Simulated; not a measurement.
# MgSe (Fm-3m): reference runs

Reference runs on MgSe: the cell as given and a disturbed copy.

Everything below comes from runs of the program. Logs are shortened: lines on timing, memory, paths and dates and some standing lists are left out, and cuts for length are marked.

**1. The crystal as given**

The structure is cubic, space group Fm-3m (No. 225). Conventional cell: a = 5.451 Å, b = 5.451 Å, c = 5.451 Å, α = 90.00°, β = 90.00°, γ = 90.00°. Around Se (site symmetry m-3m) lie 6 Mg at 2.73 Å. Mg (site symmetry m-3m) is surrounded by 6 Se at 2.73 Å.

**2. Single point, PBEsol**

Contents of input.yaml:

```yaml
crystal:
  lattice:
    - [0.0, 2.7255, 2.7255]
    - [2.7255, 0.0, 2.7255]
    - [2.7255, 2.7255, 0.0]
  atoms:
    - { symbol: Se, position: [0.5, 0.5, 0.5] }
    - { symbol: Mg, position: [0.0, 0.0, 0.0] }
kpoints:
  mp_grid: { grid: [8, 8, 8] }
scf:
  occupations: { method: fermi_dirac, width: 0.05 }
hamiltonian:
  xc: pbesol
  pseudopotentials: { kind: all_electron, lapw: { basis_error: 0.001 } }
output:
  forces: true
  stress: true
  eigenvalues: true
  populations: true
```

Potentials or basis: all-electron LAPW, scalar-relativistic.

Command:

```console
$ dft run input.yaml --threads 1 --pin off --max-ram 3072MiB --backend cpu --events-out ev --progress --plain --runs-dir out
```

Output:

```text
Warning: RAYON_NUM_THREADS=1 ignored (pool sized by the plan → 1); use --threads N
Se: projections on atomic orbitals take those of the free atom 1s2 2s2 2p6 3s2 3p6 3d10 4s2 4p4, of charge +0.00 (hamiltonian.pseudopotentials.projection_atoms)
Mg: projections on atomic orbitals take those of the free atom 1s2 2s2 2p6 3s2, of charge +0.00 (hamiltonian.pseudopotentials.projection_atoms)
LAPW: plane waves up to 7.095 Å⁻¹, error target 1.0e-3 eV per atom; small_component_spin mean_spin; Mg in spheres of 1.297 Å, 10 of its electrons in bands, Dirac shells []; Se in spheres of 1.429 Å, 24 of its electrons in bands, Dirac shells [] (how accurate: hamiltonian.pseudopotentials.lapw.basis_error, Limitations)
Engine: dft, x86_64-unknown-linux-gnu
Pseudopotentials: kind: all_electron
Pseudopotential: Se, LAPW, valence charge 24, lapw/all_electron/scalar/gaussian/Se, Koelling and Harmon's equation, gaussian nucleus
Pseudopotential: Mg, LAPW, valence charge 10, lapw/all_electron/scalar/gaussian/Mg, Koelling and Harmon's equation, gaussian nucleus
Functional definition: PBEsol
  exchange = pbesol_x
  correlation = pbesol_c
Crystal: 2 atoms, lattice volume = 40.492 Å³
Basis set: ecut = 191.77257601055803 eV, 259 PW (Γ), exchange–correlation at level 2
Bands: 21, of which v1, the nominal top of the filled ones, is band 17 counted from 1 (16 counted from 0)
Symmetry: 48 space group operations
Space group: Fm-3m (ITA 225), of the structure as read, at distance tolerance 3.4e-5 Å
k-points: 29 of 512
Non-local potential: Se, projectors of the file, none
Non-local potential: Mg, projectors of the file, none
Initial density: superposition of atomic densities (chi_scale 0.1, normalization cell, long waves kept (reshape's long-wave potential 0.00 eV rms))
Initial wavefunctions: plane waves of lowest kinetic energy (no species holds an atomic orbital)
Functional: x = pbesol(κ = 0.804, μ = 0.12345679012345678), c = pbesol(β = 0.046)
iter 1 solved again at ethr=1.94e-3 eV; its pass at ethr=1.00e-1 eV (dr2=6.58e-1 eV) is discarded
SCF iter   1: F=—  HF=-71523.253962 eV  |F-HF|=—  |Δ(HF+E_count)|=         —  Δρ=2.95e-2  dr2=6.59e-1  ethr=1.94e-3  ⟨swp⟩=2.0  Hψ=3992  notcnv=0
preconditioner: auto → none  [insulator: Δε(μ)=2.534 eV  Ē_g=11.626 eV  σ=0.050 eV  W_gap=1.00  n_scr=14 (ndim 8)  ℏωp=16.5 eV  f_vac=0.000  D(μ)=0.00/eV (n_scr^D=0)  ε∞_Penn≈3.0]
iter 2 solved again at ethr=8.13e-5 eV; its pass at ethr=1.94e-3 eV (dr2=2.76e-2 eV) is discarded
SCF iter   2: F=—  HF=-71522.989293 eV  |F-HF|=—  |Δ(HF+E_count)|=   2.65e-1  Δρ=6.89e-3  dr2=2.76e-2  ethr=8.13e-5  ⟨swp⟩=2.0  Hψ=3116  notcnv=0
SCF iter   3: F=—  HF=-71522.981831 eV  |F-HF|=—  |Δ(HF+E_count)|=         —  Δρ=3.01e-3  dr2=5.46e-3  ethr=8.11e-5  ⟨swp⟩=2.0  Hψ=1741  notcnv=0
the basis was enlarged: its passes take 127.6 KiB over the memory plan, 1 of 1 planned eigensolver slots
SCF iter   4: F=—  HF=-71522.981356 eV  |F-HF|=—  |Δ(HF+E_count)|=   4.75e-4  Δρ=5.96e-4  dr2=1.20e-4  ethr=1.61e-5  ⟨swp⟩=2.0  Hψ=1748  notcnv=0
SCF iter   5: F=—  HF=-71522.981371 eV  |F-HF|=—  |Δ(HF+E_count)|=   1.48e-5  Δρ=1.09e-4  dr2=4.11e-6  ethr=3.54e-7  ⟨swp⟩=2.2  Hψ=1750  notcnv=0
SCF iter   6: F=—  HF=-71522.981373 eV  |F-HF|=—  |Δ(HF+E_count)|=   2.65e-6  Δρ=1.04e-5  dr2=3.63e-8  ethr=1.21e-8  ⟨swp⟩=2.0  Hψ=1740  notcnv=0
SCF iter   7: F=-71522.981373 eV  HF=-71522.981373 eV  |F-HF|=4.22e-10  |Δ(HF+E_count)|=   6.79e-8  Δρ=1.01e-6  dr2=3.56e-10  ethr=1.07e-10  ⟨swp⟩=3.0  Hψ=1792  notcnv=0
SCF 1 converged in 7 iterations: F = -71522.981373 eV  dr2 = 3.56e-10
SCF converged after 7 iterations
Free energy (F): -71522.981373 eV
Harris-Foulkes:  -71522.981373 eV  (|F-HF|=4.22e-10)
Internal energy: -71522.981373 eV  (E = F + TS)
E sigma→0 (E₀):  -71522.981373 eV
Fermi energy:    8.796924 eV
--- Per-component energies (eV) ---
  E_band       = -1920.304525
  E_kinetic    = 73088.088929
  E_xc         = -2787.389061
  E_electrostatic = -141823.681241  (all electrons and nuclei)
  E_smearing   = -0.000000  (= −TS)
  E_closure    = 0.000000  (closes the sum)
  E_atoms      = -71514.898091  (free atoms, spherical and without spin; not in F)
  Σ components = -71522.981373   (vs F -71522.981373, Δ=0.00e0)
  Basis errors (estimates in eV, not in F): energy 3.7e-4 per atom: plane waves 3.3e-4 (1.8e-4 summed), levels above the bands 1.0e-62, relativity 7.8e-9, radial functions 4.0e-5, core shells 1.3e-14; eigenvalues (radial functions only) 4.0e-6; not estimated: angular momenta, meshes, grids; target (lapw.basis_error) 1.0e-3; muffin-tin radii Mg 1.297 Å, Se 1.429 Å
--- Forces (eV/Å), atoms counted from 1 ---
  atom   1  Se     0.00000000     0.00000000     0.00000000
  atom   2  Mg    -0.00000000     0.00000000    -0.00000000
  max |Σ_I F_I| component: 5.62e-30 eV/Å
--- Stress (GPa, compression-positive) ---
       -0.054101      -0.000000       0.000000
       -0.000000      -0.054101      -0.000000
        0.000000      -0.000000      -0.054101
  P = ⅓ Tr σ = -0.0541 GPa (-0.541 kbar)
--- Band table (eV; the first three rows and the last of 29) ---
  k-point 0: bands = ["-198.2566", "-137.9217", "-137.9217", "-137.9217", "-67.0755", "-38.3677", "-38.3677", "-38.3613", "-38.3613", "-38.3613", "-34.0209", "-34.0209", "-34.0209", "-5.0858", "7.8874", "7.8874", "7.8874", "10.3872", "15.2373", "15.2373", "15.2373"]
  k-point 1: bands = ["-198.2566", "-137.9217", "-137.9217", "-137.9217", "-67.0755", "-38.3677", "-38.3677", "-38.3612", "-38.3612", "-38.3612", "-34.0214", "-34.0209", "-34.0209", "-4.9519", "6.6488", "7.7851", "7.7851", "11.3652", "14.9079", "15.4666", "15.4666"]
  k-point 2: bands = ["-198.2566", "-137.9217", "-137.9217", "-137.9217", "-67.0755", "-38.3678", "-38.3678", "-38.3612", "-38.3611", "-38.3611", "-34.0227", "-34.0209", "-34.0209", "-4.5932", "4.8432", "7.5641", "7.5641", "11.9112", "14.9163", "14.9163", "15.5933"]
  k-point 28: bands = ["-198.2566", "-137.9217", "-137.9217", "-137.9217", "-67.0753", "-38.3677", "-38.3677", "-38.3610", "-38.3610", "-38.3606", "-34.0232", "-34.0232", "-34.0221", "-3.6010", "4.5361", "4.5361", "5.3161", "12.4202", "14.8123", "15.3706", "15.3706"]
--- Löwdin populations: 2 sites ---
  site symbol       q [e]
     0     Se     35.2538
     1     Mg     10.5827
  spilling = 0.003555 (of n_electrons = 46.000000)
```

Run time: 2.4 s. Hardware: 1 thread of Intel Xeon 6975P-C (Granite Rapids), shared host; peak memory 0.29 GiB.

Results:

```yaml
Free_energy: -71522.9814 eV
Pressure: -0.1 GPa
Band_gap_on_the_k_mesh: 1.77 eV, indirect (least direct gap 2.50 eV)
Loewdin_charges: Se -1.25; Mg +1.42 e
```

Caveat: the atomic charges don't sum to the cell's charge. A k mesh can miss the band edges.

**3. Single point, PBEsol (atoms moved at random, drawn with an rms of 0.05 Å)**

input.yaml, as its differences from that of step 2:

```diff
@@ -6,4 +6,4 @@
   atoms:
-    - { symbol: Se, position: [0.5, 0.5, 0.5] }
-    - { symbol: Mg, position: [0.0, 0.0, 0.0] }
+    - { symbol: Se, position: [0.486907, 0.504546, 0.497568] }
+    - { symbol: Mg, position: [0.003217, -0.009171, -0.008489] }
 kpoints:
```

Potentials or basis: all-electron LAPW, scalar-relativistic.

Command:

```console
$ dft run input.yaml --threads 1 --pin off --max-ram 3072MiB --backend cpu --events-out ev --progress --plain --runs-dir out
```

Output:

```text
Warning: RAYON_NUM_THREADS=1 ignored (pool sized by the plan → 1); use --threads N
Se: projections on atomic orbitals take those of the free atom 1s2 2s2 2p6 3s2 3p6 3d10 4s2 4p4, of charge +0.00 (hamiltonian.pseudopotentials.projection_atoms)
Mg: projections on atomic orbitals take those of the free atom 1s2 2s2 2p6 3s2, of charge +0.00 (hamiltonian.pseudopotentials.projection_atoms)
LAPW: plane waves up to 7.296 Å⁻¹, error target 1.0e-3 eV per atom; small_component_spin mean_spin; Mg in spheres of 1.270 Å, 10 of its electrons in bands, Dirac shells []; Se in spheres of 1.402 Å, 24 of its electrons in bands, Dirac shells [] (how accurate: hamiltonian.pseudopotentials.lapw.basis_error, Limitations)
[... 7 set-up lines as earlier in the session ...]
Crystal: 2 atoms, lattice volume = 40.492 Å³
Basis set: ecut = 202.80987764046682 eV, 283 PW (Γ), exchange–correlation at level 2
Bands: 21, of which v1, the nominal top of the filled ones, is band 17 counted from 1 (16 counted from 0)
Symmetry: 1 space group operations
Space group: P1 (ITA 1), of the structure as read, at distance tolerance 3.4e-5 Å
k-points: 260 of 512 (time reversal used)
[... 5 set-up lines as earlier in the session ...]
iter 1 solved again at ethr=2.02e-3 eV; its pass at ethr=1.00e-1 eV (dr2=6.86e-1 eV) is discarded
SCF iter   1: F=—  HF=-71523.250354 eV  |F-HF|=—  |Δ(HF+E_count)|=         —  Δρ=2.99e-2  dr2=6.86e-1  ethr=2.02e-3  ⟨swp⟩=2.0  Hψ=35872  notcnv=0
preconditioner: auto → none  [insulator: Δε(μ)=2.536 eV  Ē_g=11.629 eV  σ=0.050 eV  W_gap=1.00  n_scr=14 (ndim 8)  ℏωp=16.5 eV  f_vac=0.000  D(μ)=0.00/eV (n_scr^D=0)  ε∞_Penn≈3.0]
iter 2 solved again at ethr=8.28e-5 eV; its pass at ethr=2.02e-3 eV (dr2=2.82e-2 eV) is discarded
SCF iter   2: F=—  HF=-71522.984731 eV  |F-HF|=—  |Δ(HF+E_count)|=   2.66e-1  Δρ=7.02e-3  dr2=2.81e-2  ethr=8.28e-5  ⟨swp⟩=2.0  Hψ=27946  notcnv=0  defer=1
SCF iter   3: F=—  HF=-71522.977228 eV  |F-HF|=—  |Δ(HF+E_count)|=         —  Δρ=3.06e-3  dr2=5.57e-3  ethr=8.27e-5  ⟨swp⟩=2.0  Hψ=15647  notcnv=0
the basis was enlarged: its passes take 173.5 KiB over the memory plan, 1 of 1 planned eigensolver slots
SCF iter   4: F=—  HF=-71522.976779 eV  |F-HF|=—  |Δ(HF+E_count)|=   4.48e-4  Δρ=6.19e-4  dr2=1.22e-4  ethr=1.64e-5  ⟨swp⟩=2.0  Hψ=15736  notcnv=0
SCF iter   5: F=—  HF=-71522.976792 eV  |F-HF|=—  |Δ(HF+E_count)|=   1.31e-5  Δρ=1.12e-4  dr2=4.10e-6  ethr=3.60e-7  ⟨swp⟩=2.2  Hψ=15698  notcnv=0
SCF iter   6: F=—  HF=-71522.976795 eV  |F-HF|=—  |Δ(HF+E_count)|=   2.82e-6  Δρ=1.10e-5  dr2=3.84e-8  ethr=1.20e-8  ⟨swp⟩=2.0  Hψ=15600  notcnv=0
SCF iter   7: F=-71522.976795 eV  HF=-71522.976795 eV  |F-HF|=3.49e-10  |Δ(HF+E_count)|=   6.33e-8  Δρ=1.07e-6  dr2=3.83e-10  ethr=1.13e-10  ⟨swp⟩=3.0  Hψ=16158  notcnv=0
SCF 1 converged in 7 iterations: F = -71522.976795 eV  dr2 = 3.83e-10
SCF converged after 7 iterations
Free energy (F): -71522.976795 eV
Harris-Foulkes:  -71522.976795 eV  (|F-HF|=3.49e-10)
Internal energy: -71522.976795 eV  (E = F + TS)
E sigma→0 (E₀):  -71522.976795 eV
Fermi energy:    8.796591 eV
--- Per-component energies (eV) ---
  E_band       = -1920.288131
  E_kinetic    = 73088.155929
  E_xc         = -2787.400156
  E_electrostatic = -141823.732568  (all electrons and nuclei)
  E_smearing   = -0.000000  (= −TS)
  E_closure    = 0.000000  (closes the sum)
  E_atoms      = -71514.898091  (free atoms, spherical and without spin; not in F)
  Σ components = -71522.976795   (vs F -71522.976795, Δ=0.00e0)
  Basis errors (estimates in eV, not in F): energy 3.9e-4 per atom: plane waves 3.4e-4 (1.9e-4 summed), levels above the bands 1.0e-62, relativity 6.5e-9, radial functions 4.6e-5, core shells 9.5e-12; eigenvalues (radial functions only) 2.1e-6; not estimated: angular momenta, meshes, grids; target (lapw.basis_error) 1.0e-3; muffin-tin radii Mg 1.270 Å, Se 1.402 Å
--- Forces (eV/Å), atoms counted from 1 ---
  atom   1  Se    -0.13292781     0.06770459     0.01701728
  atom   2  Mg     0.13292771    -0.06770455    -0.01701726
  max |Σ_I F_I| component: 1.02e-7 eV/Å
--- Stress (GPa, compression-positive) ---
        0.202802       0.017120       0.004311
        0.017120      -0.003624      -0.002206
        0.004311      -0.002206      -0.074369
  P = ⅓ Tr σ = 0.0416 GPa (0.416 kbar)
--- Band table (eV; the first three rows and the last of 260) ---
  k-point 0: bands = ["-198.2562", "-137.9215", "-137.9214", "-137.9213", "-67.0730", "-38.3675", "-38.3674", "-38.3611", "-38.3610", "-38.3609", "-34.0186", "-34.0183", "-34.0181", "-5.0871", "7.8809", "7.8865", "7.8876", "10.3867", "15.2342", "15.2352", "15.2395"]
  k-point 1: bands = ["-198.2562", "-137.9215", "-137.9214", "-137.9213", "-67.0729", "-38.3675", "-38.3675", "-38.3610", "-38.3609", "-38.3609", "-34.0188", "-34.0186", "-34.0182", "-4.9533", "6.6462", "7.7819", "7.7854", "11.3636", "14.9023", "15.4653", "15.4714"]
  k-point 2: bands = ["-198.2562", "-137.9215", "-137.9214", "-137.9213", "-67.0729", "-38.3676", "-38.3675", "-38.3609", "-38.3608", "-38.3608", "-34.0200", "-34.0186", "-34.0183", "-4.5946", "4.8416", "7.5609", "7.5645", "11.9097", "14.9183", "14.9211", "15.5884"]
  k-point 259: bands = ["-198.2562", "-137.9215", "-137.9214", "-137.9213", "-67.0728", "-38.3677", "-38.3676", "-38.3609", "-38.3606", "-38.3606", "-34.0218", "-34.0187", "-34.0184", "-3.9575", "2.9010", "7.2964", "7.2981", "11.5975", "13.9468", "13.9496", "16.4878"]
--- Löwdin populations: 2 sites ---
  site symbol       q [e]
     0     Se     35.2539
     1     Mg     10.5827
  spilling = 0.003552 (of n_electrons = 46.000000)
```

populations.tsv:

```text
# site	symbol	l	j	q
# orbitals = lowdin
# n_electrons = 46.000000
# spilling = 0.003552
# projection_atom_Se: 1s2 2s2 2p6 3s2 3p6 3d10 4s2 4p4
# projection_atom_Mg: 1s2 2s2 2p6 3s2
0	Se	0_1S	-	1.999997
0	Se	0_2S	-	1.999887
0	Se	0_3S	-	1.997668
0	Se	0_4S	-	1.882242
0	Se	1_2P	-	5.999997
0	Se	1_3P	-	5.999525
0	Se	1_4P	-	5.374884
0	Se	2_3D	-	9.999715
1	Mg	0_1S	-	1.999948
1	Mg	0_2S	-	1.994749
1	Mg	0_3S	-	0.588416
1	Mg	1_2P	-	5.999575
```

Run time: 25 s. Hardware: 1 thread of Intel Xeon 6975P-C (Granite Rapids), shared host; peak memory 0.53 GiB.

Results:

| Property | Result |
| --- | --- |
| Free energy | -71522.9768 eV |
| Pressure | 0.0 GPa |
| Largest force | 0.150 eV/Å |
| Band gap on the k mesh | 1.78 eV, indirect (least direct gap 2.50 eV) |
| Loewdin charges | Se -1.25; Mg +1.42 e |

Forces in eV/Å, atoms in the order of the input:
```
Se  -0.133  0.068  0.017
Mg   0.133 -0.068 -0.017
```

Stress tensor (GPa, compression positive):
```
 0.20  0.02  0.00
 0.02  0.00  0.00
 0.00  0.00 -0.07
```

Caveat: the atomic charges don't sum to the cell's charge.
